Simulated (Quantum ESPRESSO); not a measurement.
Wanted: the native input for a Quantum ESPRESSO 7.5 run.

```yaml
Task: band structure
Functional: LDA
Potentials_or_basis: GBRV 1.5 LDA
Cutoff: 762 eV
Density_cutoff: 6095 eV
k_mesh: 9 × 9 × 9
Occupations: fermi-dirac, width 0.05 eV
Spin: no spin polarisation
Form_of_the_LDA_correlation: PZ81
Mixing_beta: 0.5
Most_SCF_iterations: 120
SCF_threshold: 8e-10 Ry
```

BW:

```xyz
4
Lattice="1.5809 -4.2411 0.0000 1.5809 4.2411 0.0000 0.0000 0.0000 3.0951" Properties=species:S:1:pos:R:3 pbc="T T T"
W     1.5809    3.0145    0.7738
W     1.5809   -3.0145    2.3213
B     1.5809    0.5176    0.7738
B     1.5809   -0.5176    2.3213
```

The cell comes from a database or a generator and needn't be the stable form of this composition.

One way to write it, as run:

pw.in

```
&CONTROL
  calculation = 'scf'
  prefix = 'pwscf'
  outdir = './tmp'
  pseudo_dir = './pseudo'
  tprnfor = .true.
  tstress = .true.
  disk_io = 'low'
/
&SYSTEM
  ibrav = 0
  celldm(1) = 8
  nat = 4
  ntyp = 2
  ecutwfc = 56
  ecutrho = 448
  nbnd = 25
  occupations = 'smearing'
  smearing = 'fd'
  degauss = 0.00367493
/
&ELECTRONS
  conv_thr = 8d-10
  electron_maxstep = 120
  mixing_beta = 0.5
/
ATOMIC_SPECIES
W    183.8400 w_lda_v1.2.uspp.F.UPF
B     10.8100 b_lda_v1.4.uspp.F.UPF
CELL_PARAMETERS alat
  0.3734349352701  -1.0018183872570   0.0000000000000
  0.3734349352701   1.0018183872570   0.0000000000000
  0.0000000000000   0.0000000000000   0.7311176757589
ATOMIC_POSITIONS crystal
W      0.1446147700    0.8553852300    0.2500000000
W      0.8553852300    0.1446147700    0.7500000000
B      0.4389781600    0.5610218400    0.2500000000
B      0.5610218400    0.4389781600    0.7500000000
K_POINTS automatic
9 9 9 0 0 0
```

bands.in

```
&CONTROL
  calculation = 'bands'
  prefix = 'pwscf'
  outdir = './tmp'
  pseudo_dir = './pseudo'
  disk_io = 'low'
  verbosity = 'high'
/
&SYSTEM
  ibrav = 0
  celldm(1) = 8
  nat = 4
  ntyp = 2
  ecutwfc = 56
  ecutrho = 448
  nbnd = 25
  occupations = 'smearing'
  smearing = 'fd'
  degauss = 0.00367493
/
&ELECTRONS
  conv_thr = 1d-08
  electron_maxstep = 120
  mixing_beta = 0.5
  diago_full_acc = .true.
  startingwfc = 'random'
/
ATOMIC_SPECIES
W    183.8400 w_lda_v1.2.uspp.F.UPF
B     10.8100 b_lda_v1.4.uspp.F.UPF
CELL_PARAMETERS alat
  0.3734349352701  -1.0018183872570   0.0000000000000
  0.3734349352701   1.0018183872570   0.0000000000000
  0.0000000000000   0.0000000000000   0.7311176757589
ATOMIC_POSITIONS crystal
W      0.1446147700    0.8553852300    0.2500000000
W      0.8553852300    0.1446147700    0.7500000000
B      0.4389781600    0.5610218400    0.2500000000
B      0.5610218400    0.4389781600    0.7500000000
K_POINTS crystal
60
 0.0000000000  0.0000000000  0.0000000000 1
 0.0474561612  0.0474561612  0.0000000000 1
 0.0949123224  0.0949123224  0.0000000000 1
 0.1423684837  0.1423684837  0.0000000000 1
 0.1898246449  0.1898246449  0.0000000000 1
 0.2372808061  0.2372808061  0.0000000000 1
 0.2847369673  0.2847369673  0.0000000000 1
 0.0000000000  0.5000000000  0.0000000000 1
 0.0000000000  0.5000000000  0.1000000000 1
 0.0000000000  0.5000000000  0.2000000000 1
 0.0000000000  0.5000000000  0.3000000000 1
 0.0000000000  0.5000000000  0.4000000000 1
 0.0000000000  0.5000000000  0.5000000000 1
 0.2847369673  0.2847369673  0.5000000000 1
 0.2372808061  0.2372808061  0.5000000000 1
 0.1898246449  0.1898246449  0.5000000000 1
 0.1423684837  0.1423684837  0.5000000000 1
 0.0949123224  0.0949123224  0.5000000000 1
 0.0474561612  0.0474561612  0.5000000000 1
 0.0000000000  0.0000000000  0.5000000000 1
 0.0000000000  0.0000000000  0.4166666667 1
 0.0000000000  0.0000000000  0.3333333333 1
 0.0000000000  0.0000000000  0.2500000000 1
 0.0000000000  0.0000000000  0.1666666667 1
 0.0000000000  0.0000000000  0.0833333333 1
 0.0000000000  0.0000000000  0.0000000000 1
-0.1250000000  0.1250000000  0.0000000000 1
-0.2500000000  0.2500000000  0.0000000000 1
-0.3750000000  0.3750000000  0.0000000000 1
-0.5000000000  0.5000000000  0.0000000000 1
-0.4569473935  0.5430526065  0.0000000000 1
-0.4138947869  0.5861052131  0.0000000000 1
-0.3708421804  0.6291578196  0.0000000000 1
-0.3277895739  0.6722104261  0.0000000000 1
-0.2847369673  0.7152630327  0.0000000000 1
-0.2847369673  0.7152630327  0.0833333333 1
-0.2847369673  0.7152630327  0.1666666667 1
-0.2847369673  0.7152630327  0.2500000000 1
-0.2847369673  0.7152630327  0.3333333333 1
-0.2847369673  0.7152630327  0.4166666667 1
-0.2847369673  0.7152630327  0.5000000000 1
-0.3206141395  0.6793858605  0.5000000000 1
-0.3564913116  0.6435086884  0.5000000000 1
-0.3923684837  0.6076315163  0.5000000000 1
-0.4282456558  0.5717543442  0.5000000000 1
-0.4641228279  0.5358771721  0.5000000000 1
-0.5000000000  0.5000000000  0.5000000000 1
-0.5000000000  0.5000000000  0.4285714286 1
-0.5000000000  0.5000000000  0.3571428571 1
-0.5000000000  0.5000000000  0.2857142857 1
-0.5000000000  0.5000000000  0.2142857143 1
-0.5000000000  0.5000000000  0.1428571429 1
-0.5000000000  0.5000000000  0.0714285714 1
-0.5000000000  0.5000000000  0.0000000000 1
 0.0000000000  0.0000000000  0.5000000000 1
-0.1000000000  0.1000000000  0.5000000000 1
-0.2000000000  0.2000000000  0.5000000000 1
-0.3000000000  0.3000000000  0.5000000000 1
-0.4000000000  0.4000000000  0.5000000000 1
-0.5000000000  0.5000000000  0.5000000000 1
```

Potentials or basis: GBRV 1.5 LDA.

Command:

```console
$ OMP_NUM_THREADS=1 mpirun -n 2 pw.x -nk 2 -in pw.in > pw.out
$ OMP_NUM_THREADS=1 mpirun -n 2 pw.x -nk 2 -in bands.in > bands.out
```

Results of the run:

* Pressure: -9.1 GPa
* Largest force: 0.017 eV/Å
* Band gap on the k mesh: none (metal or under the smearing width)

Caveat: spin-orbit coupling is left out, which moves the levels of the heavy elements.

Run time: 100 s on 2 MPI ranks on Intel(R) Xeon(R) Platinum 8375C CPU @ 2.90GHz (Ice Lake), with other jobs on the host, peak memory 0.52 GiB a rank.
